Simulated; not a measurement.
# CoPd (R-3m): notebook

Aim: see how the results for CoPd move with the level of theory and the settings. Levels: PBEsol, r2SCAN. Tasks: single point, equation of state.

Program: an electronic-structure code. These are calculated values, not measurements. Logs are shortened: lines on timing, memory, paths and dates and some standing lists are left out, and cuts for length are marked.

## Step 1: The structure

Symmetry: R-3m, No. 166, trigonal system. The conventional cell has a = 2.692 Å, b = 2.692 Å, c = 12.882 Å, α = 90.00°, β = 90.00°, γ = 120.00°. Pd (site symmetry -3m) has 6 Co at 2.65 Å and 6 Pd at 2.69 Å as nearest neighbours. Around Co (site symmetry -3m) lie 6 Pd at 2.65 Å and 6 Co at 2.69 Å.

The cell comes from a database or a generator and needn't be the stable form of this composition.

## Step 2: Single point, PBEsol, collinear spin, ferromagnetic start, 12.66 Å³/atom (volume scaled by 0.94)

Input file input.yaml:

```yaml
crystal:
  lattice:
    - [1.3184573326, 0.7612116959, 4.2062637792]
    - [-1.3184573326, 0.7612116959, 4.2062637792]
    - [0.0, -1.5224233917, 4.2062637792]
  atoms:
    - { symbol: Pd, position: [0.5, 0.5, 0.5] }
    - { symbol: Co, position: [0.0, 0.0, 0.0], spin: 2.0 }
hamiltonian:
  xc: pbesol
  pseudopotentials: { kind: paw }
magnetization:
  spin_polarized: true
kpoints:
  mp_grid: { grid: [11, 11, 11] }
scf:
  occupations: { method: fermi_dirac, width: 0.05 }
output:
  forces: true
  stress: true
  eigenvalues: true
```

Potentials or basis: built-in PAW.

On the command line:

```console
> dft run input.yaml --threads 2 --pin off --max-ram 5632MiB --backend cpu --events-out ev --progress --plain --runs-dir out
```

The log of the run:

```text
Warning: RAYON_NUM_THREADS=2 ignored (pool sized by the plan → 2); use --threads N
basis.fft_grid_basis auto: the FFT boxes are laid along the combinations [[1, 0, -1], [0, 1, -1], [0, 0, 1]] of the cell's own vectors, 2.637, 2.637 and 4.473 Å long. The dense box has 18×18×30 points. Along the cell's own vectors, as sized, it would have 30×30×30, 2.78 times as many. Of the 12 symmetry operations that the crystal satisfies within crystal.symmetry.tolerance (time reversal apart; of a slab, those that keep its plane) the dense box along the cell's own vectors carries 12, and the one as laid loses 8 of those. basis.fft_grid_basis: typed keeps the cell's own vectors: state it where this run's energies or levels are differenced outside the engine with another run's, or held beside a run that keeps those vectors.
Engine: dft, x86_64-unknown-linux-gnu
Pseudopotentials: kind: paw
Pseudopotential: Pd, paw, valence charge 18, recommended cutoff 420 eV (normal), Pd.paw
Pseudopotential: Co, paw, valence charge 17, recommended cutoff 420 eV (normal), Co.paw
Functional definition: PBEsol
  exchange = pbesol_x
  correlation = pbesol_c
Crystal: 2 atoms, lattice volume = 25.329 Å³
Basis set: ecut = 420 eV, 501 PW (Γ), FFT grids on a1−a3, a2−a3, a3, exchange–correlation on 36×36×60 points (8 copies of the dense FFT grid, shifted against one another)
Bands: 23, of which v1, the nominal top of the filled ones, is band 18 counted from 1 (17 counted from 0)
Symmetry: 12 space group operations
Space group: R-3m (ITA 166), of the structure as read, at distance tolerance 2.9e-5 Å
Magnetic group: BNS 166.97 (UNI 1327), of the structure as read, at distance tolerance 2.9e-5 Å
k-points: 146 of 1331
Non-local potential: Pd, projectors of the file, l = 0: 2, l = 1: 2, l = 2: 2, l = 3: 1
Non-local potential: Co, projectors of the file, l = 0: 3, l = 1: 2, l = 2: 3, l = 3: 1
PAW form: soft (Blöchl's): semilocal exchange-correlation on the pseudo side does not see the compensation charge
PAW frozen core: Pd, regenerated for the run's functional, and the local potential with it (the file was generated under x = pbe(κ = 0.804, μ = 0.2195149727645171), c = pbe(β = 0.06672455060314922))
PAW frozen core: Co, regenerated for the run's functional, and the local potential with it (the file was generated under x = pbe(κ = 0.804, μ = 0.2195149727645171), c = pbe(β = 0.06672455060314922))
PAW one-centre angular grid: Pd, 590 points (default); XC on 64 Gauss nodes
PAW one-centre angular grid: Co, 590 points (default); XC on 64 Gauss nodes
Initial density: superposition of atomic densities (chi_scale 0.1, normalization cell)
Starting moments: Σ|m| = 2 μB on 1 of 2 sites
Initial wavefunctions: pseudopotential atomic-orbital guess
Functional: x = pbesol(κ = 0.804, μ = 0.12345679012345678), c = pbesol(β = 0.046)
SCF iter   1: F=—  HF=-12001.029093 eV  |F-HF|=—  |Δ(HF+E_count)|=         —  Δρ=1.78e-1 (↑1.19e-1 ↓1.78e-1)  dr2=3.23e1  dr2_m=9.69e-1  M=1.274 μB ∫|m|=1.323 μB  β_m=0.30  ethr=3.10e-3  ⟨swp⟩=5.6  Hψ=26538  notcnv=0
Mixer restart at iter 1: flushing history
preconditioner: auto → none  [metal: Δε(μ)=0.004 eV  Ē_g=9.343 eV  σ=0.050 eV  W_gap=0.02  n_scr=8 (ndim 8)  ℏωp=32.2 eV  f_vac=0.000  D(μ)=2.89/eV (n_scr^D=36)  sad-step TF]
SCF iter   2: F=—  HF=-11999.977826 eV  |F-HF|=—  |Δ(HF+E_count)|=    1.05e0  Δρ=6.86e-2 (↑4.02e-2 ↓6.86e-2)  dr2=5.63e0  dr2_m=6.10e-2  M=1.875 μB ∫|m|=1.951 μB  β_m=0.36  ethr=3.10e-3  ⟨swp⟩=2.9  Hψ=14829  notcnv=0  defer=59
SCF iter   3: F=—  HF=-11999.511089 eV  |F-HF|=—  |Δ(HF+E_count)|=   4.67e-1  Δρ=5.13e-2 (↑4.27e-2 ↓5.13e-2)  dr2=5.48e-1  dr2_m=3.34e-1  M=2.159 μB ∫|m|=2.280 μB  β_m=0.40  ethr=3.10e-3  ⟨swp⟩=2.9  Hψ=13601  notcnv=0  defer=61
SCF iter   4: F=—  HF=-11999.518379 eV  |F-HF|=—  |Δ(HF+E_count)|=   7.29e-3  Δρ=5.40e-2 (↑1.73e-2 ↓5.40e-2)  dr2=6.27e-1  dr2_m=1.93e-1  M=2.185 μB ∫|m|=2.327 μB  β_m=0.37  ethr=1.57e-3  ⟨swp⟩=2.8  Hψ=13290  notcnv=0  defer=85
SCF iter   5: F=—  HF=-11999.411623 eV  |F-HF|=—  |Δ(HF+E_count)|=   1.07e-1  Δρ=1.66e-2 (↑1.41e-2 ↓1.66e-2)  dr2=8.88e-3  dr2_m=5.30e-2  M=2.174 μB ∫|m|=2.325 μB  β_m=0.58  ethr=1.57e-3  ⟨swp⟩=2.2  Hψ=9623  notcnv=0  defer=85
SCF iter   6: F=—  HF=-11999.420348 eV  |F-HF|=—  |Δ(HF+E_count)|=         —  Δρ=4.28e-3 (↑4.05e-3 ↓4.28e-3)  dr2=5.85e-3  dr2_m=2.25e-3  M=2.171 μB ∫|m|=2.352 μB  β_m=0.58  ethr=2.54e-5  ⟨swp⟩=2.0  Hψ=13911  notcnv=0  defer=83
Mixer restart at iter 6: flushing history
SCF iter   7: F=—  HF=-11999.428027 eV  |F-HF|=—  |Δ(HF+E_count)|=   7.68e-3  Δρ=4.37e-3 (↑2.28e-3 ↓4.37e-3)  dr2=5.17e-3  dr2_m=1.95e-3  M=2.169 μB ∫|m|=2.354 μB  β_m=0.63  ethr=1.67e-5  ⟨swp⟩=2.2  Hψ=11921  notcnv=0  defer=83
SCF iter   8: F=—  HF=-11999.432635 eV  |F-HF|=—  |Δ(HF+E_count)|=   4.61e-3  Δρ=2.06e-3 (↑2.06e-3 ↓9.79e-4)  dr2=3.17e-3  dr2_m=1.07e-4  M=2.168 μB ∫|m|=2.355 μB  β_m=0.55  ethr=1.48e-5  ⟨swp⟩=2.1  Hψ=11928  notcnv=0  defer=84
SCF iter   9: F=—  HF=-11999.432099 eV  |F-HF|=—  |Δ(HF+E_count)|=   5.36e-4  Δρ=3.99e-3 (↑8.00e-4 ↓3.99e-3)  dr2=5.18e-3  dr2_m=6.58e-4  M=2.164 μB ∫|m|=2.352 μB  β_m=0.43  ethr=9.06e-6  ⟨swp⟩=2.2  Hψ=11494  notcnv=0  defer=83
SCF iter  10: F=—  HF=-11999.432494 eV  |F-HF|=—  |Δ(HF+E_count)|=   3.95e-4  Δρ=9.67e-4 (↑2.77e-4 ↓9.67e-4)  dr2=2.17e-4  dr2_m=8.65e-5  M=2.165 μB ∫|m|=2.354 μB  β_m=0.47  ethr=9.06e-6  ⟨swp⟩=1.9  Hψ=9139  notcnv=0  defer=83
SCF iter  11: F=—  HF=-11999.432510 eV  |F-HF|=—  |Δ(HF+E_count)|=   1.55e-5  Δρ=1.87e-4 (↑1.87e-4 ↓7.01e-5)  dr2=4.40e-6  dr2_m=2.42e-6  M=2.165 μB ∫|m|=2.354 μB  β_m=0.63  ethr=6.20e-7  ⟨swp⟩=2.0  Hψ=8464  notcnv=0  defer=84
SCF iter  12: F=—  HF=-11999.432514 eV  |F-HF|=—  |Δ(HF+E_count)|=   3.92e-6  Δρ=8.56e-5 (↑8.56e-5 ↓2.90e-5)  dr2=5.79e-7  dr2_m=6.11e-7  M=2.165 μB ∫|m|=2.354 μB  β_m=0.70  ethr=1.26e-8  ⟨swp⟩=2.2  Hψ=8661  notcnv=0  defer=84
SCF iter  13: F=—  HF=-11999.432514 eV  |F-HF|=—  |Δ(HF+E_count)|=   1.52e-7  Δρ=1.63e-5 (↑1.63e-5 ↓1.02e-5)  dr2=1.25e-7  dr2_m=7.12e-9  M=2.165 μB ∫|m|=2.354 μB  β_m=0.85  ethr=1.66e-9  ⟨swp⟩=2.3  Hψ=11504  notcnv=0  defer=84
SCF iter  14: F=—  HF=-11999.432514 eV  |F-HF|=—  |Δ(HF+E_count)|=   3.15e-8  Δρ=2.47e-6 (↑2.28e-6 ↓2.47e-6)  dr2=3.46e-9  dr2_m=9.95e-11  M=2.165 μB ∫|m|=2.354 μB  β_m=0.85  ethr=3.58e-10  ⟨swp⟩=2.2  Hψ=8813  notcnv=0  defer=84
SCF iter  15: F=-11999.432514 eV  HF=-11999.432514 eV  |F-HF|=7.43e-9  |Δ(HF+E_count)|=  7.62e-10  Δρ=4.33e-6 (↑8.60e-7 ↓4.33e-6)  dr2=8.18e-9  dr2_m=7.26e-10  M=2.165 μB ∫|m|=2.354 μB  ethr=9.89e-12  ⟨swp⟩=2.7  Hψ=21647  notcnv=0
SCF 1 converged in 15 iterations: F = -11999.432514 eV  dr2 = 8.18e-9
SCF converged after 15 iterations
Magnetization: 2.1648 μB (18.5824 up, 16.4176 down)
Absolute magnetization: 2.3541 μB (∫|ρ↑−ρ↓|, with the PAW one-centre terms)
Spin contamination: 0.0544 ħ² per cell (⟨S²⟩ above its minimum at these occupations)
Per-site moments (μB) at R_I (Å): [(0.3201642197526178, 1.0709867017214494), (1.9303986498944663, 1.0709867017214494)]
Free energy (F): -11999.432514 eV
Harris-Foulkes:  -11999.432514 eV  (|F-HF|=7.43e-9)
Internal energy: -11999.416869 eV  (E = F + TS)
E sigma→0 (E₀):  -11999.424692 eV
Entropy (-TS):   -0.015645 eV (-7.822 meV/atom)
Fermi energy:    19.835602 eV
--- Per-component energies (eV) ---
  E_band       = -372.411076
  E_kinetic    = 966.070793
  E_local      = -4584.914646  (includes V_loc(G=0)·N_el)
  E_nonlocal   = 676.615744
  E_hartree    = 1901.396736
  E_xc         = -325.405805
  E_vxc        = -415.647136  (∫ρ·V_xc dr)
  E_paw        = -5167.954945  (= ΣΔE_a)
  E_vpaw       = -817.327602  (= ΣTr[D̂ρ^β])
  E_aug_tail   = 0.000224  (compensation charges beyond the density's cutoff)
  E_ewald      = -5465.715913
  E_core_change = 0.490943  (= ΣΔE_core)
  E_smearing   = -0.015645  (= −TS)
  E_closure    = 0.000000  (closes the sum)
  Σ components = -11999.432514   (vs F -11999.432514, Δ=0.00e0)
--- Forces (eV/Å), atoms counted from 1 ---
  atom   1  Pd    -0.00000000    -0.00000000     0.00000000
  atom   2  Co    -0.00000000     0.00000000    -0.00000000
  max |Σ_I F_I| component: 6.25e-31 eV/Å
--- Stress (GPa, compression-positive) ---
        1.222317       0.000000       0.000000
        0.000000       1.222317       0.000000
        0.000000       0.000000       2.847071
  P = ⅓ Tr σ = 1.7639 GPa (17.639 kbar)
--- Band table (eV; the first three rows and the last of 292) ---
  k-point 0 ↑: bands = ["-76.0759", "-65.0282", "-39.5609", "-39.3588", "-39.3588", "-30.8329", "-30.4798", "-30.4798", "11.3113", "13.8098", "16.1616", "16.1616", "16.8535", "16.8535", "16.9102", "18.0584", "18.0584", "19.0865", "19.0865", "20.0203", "26.6251", "36.8837", "39.0981"]
  k-point 1 ↑: bands = ["-76.0746", "-65.0231", "-39.5594", "-39.3691", "-39.3613", "-30.8280", "-30.5198", "-30.4894", "11.5959", "14.0144", "16.0251", "16.3393", "16.6963", "16.9258", "16.9777", "17.9641", "18.0939", "18.1406", "19.0196", "21.2399", "26.7104", "36.9387", "38.5712"]
  k-point 2 ↑: bands = ["-76.0711", "-65.0095", "-39.5552", "-39.3967", "-39.3682", "-30.8148", "-30.6264", "-30.5151", "12.3896", "14.5108", "15.7601", "16.2105", "16.7727", "17.0953", "17.1615", "17.3011", "17.8178", "18.2257", "18.8440", "22.8751", "27.0856", "34.5518", "37.7930"]
  k-point 145 ↓: bands = ["-73.7907", "-64.7451", "-37.2896", "-37.1516", "-37.1429", "-30.5127", "-30.2568", "-30.2263", "13.4494", "13.8565", "16.1534", "16.4330", "16.8333", "17.8088", "18.3533", "19.0685", "19.1378", "19.2744", "20.1198", "20.2574", "33.9854", "36.0276", "37.5740"]
```

It took 28 s on 2 threads of AMD EPYC (Zen 3), shared host; peak memory 0.45 GiB.

What came out:

```yaml
Free_energy: -11999.4325 eV
Pressure: 1.8 GPa
Band_gap_on_the_k_mesh: none (metal or under the smearing width)
Net_moment: 2.16 μB per cell
Absolute_moment: 2.35 μB per cell
Site_moments: Pd +0.32; Co +1.93 μB
```

Caveat: the PAW data sets come from PBE, with cores solved anew for the run's functional, which leaves a small shift of forces and pressure.

## Step 3: Single point, PBEsol, collinear spin, ferromagnetic start, 12.93 Å³/atom (volume scaled by 0.96)

Edit input.yaml of step 2 so:

```diff
@@ -2,5 +2,5 @@
   lattice:
-    - [1.3184573326, 0.7612116959, 4.2062637792]
-    - [-1.3184573326, 0.7612116959, 4.2062637792]
-    - [0.0, -1.5224233917, 4.2062637792]
+    - [1.3277425493, 0.7665725182, 4.2358863311]
+    - [-1.3277425493, 0.7665725182, 4.2358863311]
+    - [0.0, -1.5331450365, 4.2358863311]
   atoms:
@@ -21 +21,5 @@
   eigenvalues: true
+  write_density: true
+  write_potential: true
+  elf: true
+  volumetric_format: npy
```

Potentials or basis: built-in PAW.

On the command line:

```console
> dft run input.yaml --threads 2 --pin off --max-ram 5632MiB --backend cpu --events-out ev --progress --plain --runs-dir out
```

Run time: 39 s. Hardware: 2 threads of AMD EPYC (Zen 3), shared host; peak memory 0.46 GiB.

It converged, with:

```yaml
Free_energy: -11999.4308 eV
Pressure: -2.7 GPa
Band_gap_on_the_k_mesh: none (metal or under the smearing width)
Net_moment: 2.17 μB per cell
Absolute_moment: 2.37 μB per cell
Site_moments: Pd +0.31; Co +1.95 μB
```

Caveat: the PAW data sets come from PBE, with cores solved anew for the run's functional, which leaves a small shift of forces and pressure.

## Step 4: Single point, PBEsol, collinear spin, ferromagnetic start, 13.20 Å³/atom (volume scaled by 0.98)

Edit input.yaml of step 3 so:

```diff
@@ -2,5 +2,5 @@
   lattice:
-    - [1.3277425493, 0.7665725182, 4.2358863311]
-    - [-1.3277425493, 0.7665725182, 4.2358863311]
-    - [0.0, -1.5331450365, 4.2358863311]
+    - [1.3368996838, 0.7718593923, 4.2651002635]
+    - [-1.3368996838, 0.7718593923, 4.2651002635]
+    - [0.0, -1.5437187847, 4.2651002635]
   atoms:
```

On the command line:

```console
> dft run input.yaml --threads 2 --pin off --max-ram 5632MiB --backend cpu --events-out ev --progress --plain --runs-dir out
```

Wall time 40 s (2 threads of AMD EPYC (Zen 3), shared host); peak memory 0.47 GiB.

It converged, with:

```
Free energy            : -11999.4150 eV
Pressure               : -6.6 GPa
Band gap on the k mesh : none (metal or under the smearing width)
Net moment             : 2.18 μB per cell
Absolute moment        : 2.38 μB per cell
Site moments           : Pd +0.31; Co +1.96 μB
```

Caveat: the PAW data sets come from PBE, with cores solved anew for the run's functional, which leaves a small shift of forces and pressure.

## Step 5: Single point, PBEsol, collinear spin, ferromagnetic start, 13.47 Å³/atom

Input file input.yaml:

```yaml
crystal:
  lattice:
    - [1.3459330638, 0.7770748167, 4.2939193827]
    - [-1.3459330638, 0.7770748167, 4.2939193827]
    - [0.0, -1.5541496334, 4.2939193827]
  atoms:
    - { symbol: Pd, position: [0.5, 0.5, 0.5] }
    - { symbol: Co, position: [0.0, 0.0, 0.0], spin: 2.0 }
hamiltonian:
  xc: pbesol
  pseudopotentials: { kind: paw }
magnetization:
  spin_polarized: true
kpoints:
  mp_grid: { grid: [11, 11, 11] }
scf:
  occupations: { method: fermi_dirac, width: 0.05 }
output:
  forces: true
  stress: true
  eigenvalues: true
```

On the command line:

```console
> dft run input.yaml --threads 2 --pin off --max-ram 5632MiB --backend cpu --events-out ev --progress --plain --runs-dir out
```

Run time: 39 s. Hardware: 2 threads of AMD EPYC (Zen 3), shared host; peak memory 0.46 GiB.

Results (log left out):

```yaml
Free_energy: -11999.3868 eV
Pressure: -10.1 GPa
Band_gap_on_the_k_mesh: none (metal or under the smearing width)
Net_moment: 2.19 μB per cell
Absolute_moment: 2.39 μB per cell
Site_moments: Pd +0.30; Co +1.98 μB
```

Caveat: the PAW data sets come from PBE, with cores solved anew for the run's functional, which leaves a small shift of forces and pressure.

## Step 6: Single point, PBEsol, collinear spin, ferromagnetic start, 13.74 Å³/atom (volume scaled by 1.02)

Edit input.yaml of step 5 so:

```diff
@@ -2,5 +2,5 @@
   lattice:
-    - [1.3459330638, 0.7770748167, 4.2939193827]
-    - [-1.3459330638, 0.7770748167, 4.2939193827]
-    - [0.0, -1.5541496334, 4.2939193827]
+    - [1.3548467876, 0.7822211575, 4.3223567636]
+    - [-1.3548467876, 0.7822211575, 4.3223567636]
+    - [0.0, -1.564442315, 4.3223567636]
   atoms:
@@ -21 +21,5 @@
   eigenvalues: true
+  write_density: true
+  write_potential: true
+  elf: true
+  volumetric_format: npy
```

Potentials or basis: built-in PAW.

On the command line:

```console
> dft run input.yaml --threads 2 --pin off --max-ram 5632MiB --backend cpu --events-out ev --progress --plain --runs-dir out
```

Run time: 40 s. Hardware: 2 threads of AMD EPYC (Zen 3), shared host; peak memory 0.47 GiB.

Results (log left out):

* Free energy: -11999.3477 eV
* Pressure: -13.1 GPa
* Band gap on the k mesh: none (metal or under the smearing width)
* Net moment: 2.19 μB per cell
* Absolute moment: 2.40 μB per cell
* Site moments: Pd +0.29; Co +1.99 μB

Caveat: the PAW data sets come from PBE, with cores solved anew for the run's functional, which leaves a small shift of forces and pressure.

## Step 7: Single point, PBEsol, collinear spin, ferromagnetic start, 14.01 Å³/atom (volume scaled by 1.04)

Input file input.yaml:

```yaml
crystal:
  lattice:
    - [1.3636447405, 0.787300658, 4.3504248018]
    - [-1.3636447405, 0.787300658, 4.3504248018]
    - [0.0, -1.574601316, 4.3504248018]
  atoms:
    - { symbol: Pd, position: [0.5, 0.5, 0.5] }
    - { symbol: Co, position: [0.0, 0.0, 0.0], spin: 2.0 }
hamiltonian:
  xc: pbesol
  pseudopotentials: { kind: paw }
magnetization:
  spin_polarized: true
kpoints:
  mp_grid: { grid: [11, 11, 11] }
scf:
  occupations: { method: fermi_dirac, width: 0.05 }
output:
  forces: true
  stress: true
  eigenvalues: true
```

On the command line:

```console
> dft run input.yaml --threads 2 --pin off --max-ram 5632MiB --backend cpu --events-out ev --progress --plain --runs-dir out
```

Run time: 35 s. Hardware: 2 threads of AMD EPYC (Zen 3), shared host; peak memory 0.47 GiB.

Results (log left out):

- Free energy: -11999.2990 eV
- Pressure: -15.8 GPa
- Band gap on the k mesh: none (metal or under the smearing width)
- Net moment: 2.19 μB per cell
- Absolute moment: 2.41 μB per cell
- Site moments: Pd +0.29; Co +2.00 μB

Caveat: the PAW data sets come from PBE, with cores solved anew for the run's functional, which leaves a small shift of forces and pressure.

## Step 8: Single point, PBEsol, collinear spin, ferromagnetic start, 14.28 Å³/atom (volume scaled by 1.06)

Edit input.yaml of step 7 so:

```diff
@@ -2,5 +2,5 @@
   lattice:
-    - [1.3636447405, 0.787300658, 4.3504248018]
-    - [-1.3636447405, 0.787300658, 4.3504248018]
-    - [0.0, -1.574601316, 4.3504248018]
+    - [1.37233061, 0.7923154471, 4.378135261]
+    - [-1.37233061, 0.7923154471, 4.378135261]
+    - [0.0, -1.5846308942, 4.378135261]
   atoms:
```

On the command line:

```console
> dft run input.yaml --threads 2 --pin off --max-ram 5632MiB --backend cpu --events-out ev --progress --plain --runs-dir out
```

It took 40 s on 2 threads of AMD EPYC (Zen 3), shared host; peak memory 0.47 GiB.

The run converged. Its results:

| Quantity | Value |
| --- | --- |
| Free energy | -11999.2420 eV |
| Pressure | -18.1 GPa |
| Band gap on the k mesh | none (metal or under the smearing width) |
| Net moment | 2.20 μB per cell |
| Absolute moment | 2.42 μB per cell |
| Site moments | Pd +0.28; Co +2.02 μB |

Caveat: the PAW data sets come from PBE, with cores solved anew for the run's functional, which leaves a small shift of forces and pressure.

## Step 9: Equation of state, PBEsol, collinear spin, ferromagnetic start

Potentials or basis: built-in PAW.

No new run: the results of the series are fitted here.

Results:

```yaml
Equilibrium_volume: 12.77 Å³/atom
Bulk_modulus_at_fixed_shape_and_positions: 215 GPa
Pressure_derivative_of_the_bulk_modulus: 5.1
```

Energy against volume, from the lowest point:
| volume (Å³/atom) | energy (meV/atom) |
| --- | --- |
| 12.665 | 0.00 |
| 12.934 | 0.86 |
| 13.203 | 8.76 |
| 13.473 | 22.86 |
| 13.742 | 42.42 |
| 14.012 | 66.76 |
| 14.281 | 95.28 |

Caveat: the cell was scaled at fixed shape and fractional positions, which overstates the stiffness of a crystal with free parameters, most of all of layers and chains.

## Step 10: Single point, r2SCAN, collinear spin, ferromagnetic start, 12.66 Å³/atom (volume scaled by 0.94)

Edit input.yaml of step 8 so:

```diff
@@ -2,5 +2,5 @@
   lattice:
-    - [1.37233061, 0.7923154471, 4.378135261]
-    - [-1.37233061, 0.7923154471, 4.378135261]
-    - [0.0, -1.5846308942, 4.378135261]
+    - [1.3184573326, 0.7612116959, 4.2062637792]
+    - [-1.3184573326, 0.7612116959, 4.2062637792]
+    - [0.0, -1.5224233917, 4.2062637792]
   atoms:
@@ -9,3 +9,3 @@
 hamiltonian:
-  xc: pbesol
+  xc: r2scan
   pseudopotentials: { kind: paw }
```

On the command line:

```console
> dft run input.yaml --threads 2 --pin off --max-ram 5632MiB --backend cpu --events-out ev --progress --plain --runs-dir out
```

It took 69 s on 2 threads of AMD EPYC (Zen 3), shared host; peak memory 0.55 GiB.

Results (log left out):

| Item | Value |
| --- | --- |
| Free energy | -12117.0871 eV |
| Pressure | 6.9 GPa |
| Band gap on the k mesh | none (metal or under the smearing width) |
| Net moment | 2.21 μB per cell |
| Absolute moment | 2.59 μB per cell |
| Site moments | Pd +0.26; Co +2.11 μB |

Caveat: the magnetic or orbital state may not be the lowest; the PAW data sets come from PBE, with cores solved anew for the run's functional, which leaves a small shift of forces and pressure.
